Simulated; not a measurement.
The system is CoNiO2.

```xyz
4
Lattice="3.0143 0.0000 0.0000 0.0000 3.0143 0.0000 0.0000 0.0000 4.2223" Properties=species:S:1:pos:R:3 pbc="T T T"
Ni    0.0000    0.0000    0.0000
Co    1.5072    1.5072    2.1111
O     0.0000    0.0000    2.1111
O     1.5072    1.5072    0.0000
```

The cell comes from a database or a generator and needn't be the stable form of this composition.

Program: an electronic-structure code. Alike in all runs: potentials or basis all-electron LAPW, scalar-relativistic; spin collinear, ferromagnetic start; cell as given; k mesh 9 × 9 × 6; smearing fermi-dirac 0.05 eV.

Question: Order these runs on this cell by their pressure, lowest first.
A. level LDA; cutoff (eV) 340; basis error allowed 0.002 eV/atom
B. level r2SCAN; cutoff (eV) 340; basis error allowed 0.002 eV/atom
C. level PBEsol; cutoff (eV) 369; basis error allowed 0.001 eV/atom

Answer: A (-22.3 GPa), C (-11.9 GPa), B (-3.9 GPa).

Not every run made on this cell is shown here.

Time and hardware: 3 timed runs behind this (inputs of 4 atoms) needed 35 s to 8.8 min of wall time each, on 4 threads of Intel Xeon Platinum 8259CL (Skylake/Cascade Lake) or Intel Xeon Platinum 8375C (Ice Lake). The hosts were shared, and the program was a development build.
